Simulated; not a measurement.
**ThPb3 under changes of volume**

One of the cells (29.182 Å³/atom); the others are scaled copies at fixed shape and fractional positions:

```
Th Pb
1.0
     4.88715    0.00000    0.00000
     0.00000    4.88715    0.00000
     0.00000    0.00000    4.88715
Th Pb
1 3
Direct
  0.00000 0.00000 0.00000
  0.50000 0.50000 0.00000
  0.50000 0.00000 0.50000
  0.00000 0.50000 0.50000
```

- Program: an electronic-structure code
- Functional: PBEsol
- Potentials or basis: built-in PAW
- Cutoff: 420 eV (not typed: the program's choice for these potentials)
- k mesh: 6 × 6 × 6
- Occupations: fermi-dirac, width 0.05 eV
- Spin: no spin polarisation

```tsv
volume (Å³/atom)	energy over the lowest point (meV/atom)	pressure (GPa)
27.465	4.11	2.0
28.037	0.00	0.4
28.609	0.95	-0.9
29.182	?	?
29.754	15.86	-3.1
30.326	28.88	-4.1
```

**Question.** What does the run at 29.182 Å³/atom give?

**Answer.** Energy over the lowest point 6.41 meV/atom; pressure -2.1 GPa.

Worked out: A Birch-Murnaghan fit of order 3 (a polynomial in V^(-2/3)) to the other rows has its minimum at 28.21 Å³/atom with B0 = V·E''(V) = 67 GPa and B' = 4.7. It gives 6.41 meV/atom at 29.182 Å³/atom, against the run's 6.41, and -dE/dV = -2.1 GPa, against -2.1.

Energies are extrapolated to zero smearing.

Caveats: the PAW data sets come from PBE, with cores solved anew for the run's functional, which leaves a small shift of forces and pressure.

Time and hardware: 6 timed runs behind this (PBEsol single point; inputs of 4 atoms) took 2.8 to 4 s of wall time each (median 3 s), on 2 threads of Arm Neoverse V1. Launch command: `dft run input.yaml --threads 2 --pin off --max-ram 5632MiB --backend cpu --events-out ev --progress --plain --runs-dir out`. The hosts were shared with other jobs. The program was a development build.
